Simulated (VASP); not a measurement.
# CmAs (Fm-3m) in VASP: a series of runs, part 2 of 2

VASP 6.6.1.

## Step 3: Single point, PBE, collinear spin, ferromagnetic start

INCAR reads:

```
PREC     = Accurate       # precision mode
ENCUT    = 280            # plane-wave cutoff, eV
EDIFF    = 1E-6           # SCF threshold, eV
ISMEAR   = 0              # smearing method
SIGMA    = 0.05           # smearing width, eV
LREAL    = F              # projectors in reciprocal space
LASPH    = T              # aspherical terms in the spheres
NELM     = 100            # most SCF steps
ALGO     = Normal         # electronic algorithm
ISIF     = 2              # what is computed and relaxed
LWAVE    = F              # write WAVECAR
LCHARG   = F              # write CHGCAR
ISPIN    = 2              # spin polarisation
MAGMOM   = 7 0            # initial moments
LORBIT   = 11             # projections on sites
LMAXMIX  = 6              # l up to which the mixer works
GGA      = PE             # functional
NBANDS   = 22             # bands
ADDGRID  = F
```

KPOINTS reads:

```
regular mesh
0
Gamma
  2 2 2
```

POSCAR reads:

```
CmAs
1.0
    0.0000000000      2.9505000000      2.9505000000
    2.9505000000      0.0000000000      2.9505000000
    2.9505000000      2.9505000000      0.0000000000
Cm As
1 1
Direct
    0.5000000000      0.5000000000      0.5000000000
    0.0000000000      0.0000000000      0.0000000000
```

Potentials or basis: VASP PAW PBE potentials, release 64 (Cm, As).

Run with:

```bash
cat potpaw_PBE.64/Cm/POTCAR potpaw_PBE.64/As/POTCAR > POTCAR
mpirun -np 1 vasp_std > vasp.out
```

OUTCAR:

```text
PREC = Accurate
   ENCUT = 280
   EDIFF = 1E-6
   ISMEAR = 0
   LREAL = F
   LASPH = T
   NELM = 100
   ISIF = 2
   ISPIN = 2
   LORBIT = 11
   GGA = PE

 Found      3 irreducible k-points:

 Following reciprocal coordinates:
            Coordinates               Weight
  0.000000  0.000000  0.000000      1.000000
  0.500000  0.000000  0.000000      4.000000
  0.500000  0.500000  0.000000      3.000000
   k-points           NKPTS =      3   k-points in BZ     NKDIM =      3   number of bands    NBANDS=     22
   number of dos      NEDOS =    301   number of ions     NIONS =      2
   total plane-waves  NPLWV =  13824
   dimension x,y,z NGX =    24 NGY =   24 NGZ =   24
   dimension x,y,z NGXF=    48 NGYF=   48 NGZF=   48
   ions per type =               1   1
   NGX,Y,Z   is equivalent  to a cutoff of   9.56,  9.56,  9.56 a.u.
   NGXF,Y,Z  is equivalent  to a cutoff of  19.12, 19.12, 19.12 a.u.
 SYSTEM =  unknown system
   PREC   = accura    normal or accurate (medium, high low for compatibility)
   ISTART =      0    job   : 0-new  1-cont  2-samecut
   ICHARG =      2    charge: 1-file 2-atom 10-const
   ISPIN  =      2    spin polarized calculation?
   LNONCOLLINEAR =      F non collinear calculations
   LSORBIT =      F    spin-orbit coupling
   LASPH  =      T    aspherical Exc in radial PAW
   ENCUT  =  280.0 eV  20.58 Ry    4.54 a.u.   5.69  5.69  5.69*2*pi/ulx,y,z
   NELM   =    100;   NELMIN=  2; NELMDL= -5     # of ELM steps
   EDIFF  = 0.1E-05   stopping-criterion for ELM
[... 8 lines left out ...]
   TEBEG  =    0.0;   TEEND  =   0.0 temperature during run
   PSTRESS=    0.0 pullay stress
   NELECT =      23.0000    total number of electrons
   NUPDOWN=      -1.0000    fix difference up-down
   EMIN   =  10.00;   EMAX   =-10.00  energy-range for DOS
   EFERMI =   0.00;   METHOD = LEGACY
   ISMEAR =     0;   SIGMA  =   0.05  broadening in eV -4-tet -1-fermi 0-gaus
   EFERMI_NEDOS =   21; number of points for ismear=-14 and -15
   IALGO  =     38    algorithm
   IMIX   =      4    mixing-type and parameters
     AMIX     =   0.40;   BMIX     =  1.00
     AMIX_MAG =   1.60;   BMIX_MAG =  1.00
  volume/ion in A,a.u.               =      25.69       173.33
  Fermi-wavevector in a.u.,A,eV,Ry     =   1.252406  2.366704 21.341023  1.568521
  Thomas-Fermi vector in A             =   2.386308
   LORBIT       =     11    0 simple, 1 ext, 2 COOP (PROOUT), +10 PAW based schemes
[... 24 lines left out ...]

 E-fermi :   7.5691     XC(G=0): -10.5687

 val. band max:        7.5690723516   @ k =   0.5000   0.5000   0.0000
 cond. band min:       7.5690724540   @ k =   0.5000   0.5000   0.0000
 fundamental gap:      0.0000001024
 Fermi energy:         7.5690724028

 spin component 1

 k-point     1 :       0.0000    0.0000    0.0000
  band No.  band energies     occupation
      1     -44.2307      1.00000
      2     -13.9494      1.00000
      3     -13.9494      1.00000
      4     -13.9494      1.00000
      5      -3.6819      1.00000
      6       4.5513      1.00000
[... 64 lines left out ...]
     21      13.4014      0.00000
     22      17.6763      0.00000
 Fermi energy:         7.5690724028

 spin component 2

 k-point     1 :       0.0000    0.0000    0.0000
  band No.  band energies     occupation
      1     -40.6542      1.00000
      2     -11.3791      1.00000
      3     -11.3791      1.00000
      4     -11.3791      1.00000
      5      -3.8613      1.00000
      6       6.5816      1.00000
[... 64 lines left out ...]
     21      14.5048      0.00000
     22      17.8746      0.00000

------------------------ aborting loop because EDIFF is reached ----------------------------------------

  FORCE on cell =-STRESS in cart. coord.  units (eV):
  Direction    XX          YY          ZZ          XY          YZ          ZX
  --------------------------------------------------------------------------------------
  -------------------------------------------------------------------------------------
  Total       -1.3787972     -1.3787972     -1.3787972      0.0000000      0.0000000      0.0000000
  in kB      -43.0025414    -43.0025414    -43.0025414      0.0000000      0.0000000      0.0000000
  external PRESSURE =     -43.0025414 kB  Pullay stress =       0.0000000 kB

 VOLUME and BASIS-vectors are now :
 -----------------------------------------------------------------------------
  energy-cutoff  :      280.00
  volume of cell :       51.37
      direct lattice vectors                 reciprocal lattice vectors
     0.000000000  2.950500000  2.950500000    -0.169462803  0.169462803  0.169462803
     2.950500000  0.000000000  2.950500000     0.169462803 -0.169462803  0.169462803
     2.950500000  2.950500000  0.000000000     0.169462803  0.169462803 -0.169462803

 POSITION                                       TOTAL-FORCE (eV/Angst)
 -----------------------------------------------------------------------------------
      2.95050      2.95050      2.95050        -0.000000      0.000000     -0.000000
      0.00000      0.00000      0.00000         0.000000     -0.000000      0.000000
 -----------------------------------------------------------------------------------
    total drift:                               -0.000000     -0.000000      0.000000

  FREE ENERGIE OF THE ION-ELECTRON SYSTEM (eV)
  ---------------------------------------------------
  free  energy   TOTEN  =       -24.2035133867 eV

  energy  without entropy=      -24.1929348320  energy(sigma->0) =      -24.19822411

 total charge

# of ion       s       p       d       f       tot
--------------------------------------------------
    1        2.110   6.283   0.774   7.007  16.174
    2        1.202   1.614   0.027   0.000   2.843
--------------------------------------------------
tot          3.312   7.897   0.802   7.007  19.017

 magnetization (x)

# of ion       s       p       d       f       tot
--------------------------------------------------
    1        0.012  -0.119   0.074   6.458   6.425
    2       -0.012  -0.219   0.002   0.000  -0.230
--------------------------------------------------
tot         -0.000  -0.338   0.076   6.458   6.195
```

stdout:

```text
POSCAR found type information on POSCAR CmAs
 POSCAR found :  2 types and       2 ions
 scaLAPACK will be used
 LDA part: xc-table for (Slater+PW92), standard interpolation
 POSCAR, INCAR and KPOINTS ok, starting setup
 FFT: planning ... GRIDC
 FFT: planning ... GRID_SOFT
 FFT: planning ... GRID
 WAVECAR not read
 entering main loop
```

These settings aren't checked as converged: the numbers below hold their error.

What came out:

| Quantity | Value |
| --- | --- |
| Free energy | -24.2035 eV |
| Band gap on the k mesh | none (metal or under the smearing width) |
| Net moment | 6.25 μB per cell |
| Site moments | Cm +6.42; As -0.23 μB |
| Valence electrons inside the program's atomic spheres | Cm 16.17; As 2.84 |

Caveat: the k mesh is coarse (spacing up to 0.92 Å⁻¹), so the values aren't converged; the cutoff is under 1.25 times the usual one of these potentials, so pressure, stress and relaxed cells hold a basis-set (Pulay) error; the magnetic or orbital state may not be the lowest; spin-orbit coupling is left out, which moves the levels of the heavy elements.
